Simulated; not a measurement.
All numbers below come from DFT PBE, scalar-relativistic, plane waves, PAW. All cells share a 420 eV cutoff and Γ-centred k meshes spaced at most 0.3 Å⁻¹ (0.19 for metals, 2π included).

These are static lattice energies at zero pressure. Only the structures computed here compete, so a lower one can exist. The k mesh leaves about 4 meV/atom of noise in metals. Spin–orbit coupling is left out. No run is spin-polarised.

5 distinct structures were compared, and only named types are asked about.

Q: Which is lower for HfGa2, the CaC2 or the AlB2 structure, and by how much?

A: The AlB2 structure, by 273 meV/atom. It takes 17.6 Å³/atom against 19.2.

Time and hardware: 7 of the runs behind this (PBE cell relaxation) needed 14 s to 7 min of wall time each (median 4.4 min), on 1 to 8 threads of various Arm Neoverse and Intel Xeon processors (where recorded). Some shared hosts; development build.
